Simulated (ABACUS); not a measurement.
Runs of ABACUS 3.10.1 on TiSi. The structure is orthorhombic, space group Cmmm (No. 65). Conventional cell: a = 3.632 Å, b = 4.235 Å, c = 3.804 Å, α = 90.00°, β = 90.00°, γ = 90.00°. Ti (site symmetry mmm) has 8 Si at 2.63 to 2.85 Å and 4 Ti at 2.79 Å as nearest neighbours. Si (site symmetry mmm) has 8 Ti at 2.63 to 2.85 Å and 4 Si at 2.79 Å as nearest neighbours. The cell comes from a database or a generator and needn't be the stable form of this composition.

```tsv
level	gap on the mesh (eV)	pressure (GPa)
AM05	none	(a)
LDA	none	-3.8
PBEsol	none	-1.4
PBE	none	1.9
SCAN	none	1.1
r2SCAN	none	(b)
BLYP	none	6.9
```

Alike in all rows: task single point; potentials or basis SG15 ONCV 1.2 PBE, DZP LCAO (the cutoffs set its grid); no spin polarisation; cell as given; k mesh 10 × 10 × 7; cutoff (eV) 1361; smearing fermi-dirac 0.05 eV.

Question: Estimate the missing entries.

Answer: (a) -2.0; (b) 0.2.

Caveats: the atomic orbitals were generated for these runs and aren't a published set; the basis of atomic orbitals isn't converged, which shifts pressures, moduli and gaps; the potentials were made for another functional, which shifts forces and pressure (some runs).

A gap of «none» marks a metal or a gap under the smearing width.

Timing: 7 timed runs behind this (inputs of 2 atoms) took 4 to 13 s of wall time each (median 4.3 s), on 4 MPI ranks of Intel Xeon 6975P-C (Granite Rapids). Of these: AM05 single point, 4 s; PBE single point, 4.1 s; LDA single point, 4.4 s; SCAN single point, 13 s. This isn't a like-for-like benchmark. The hosts were shared, so the times are rough.
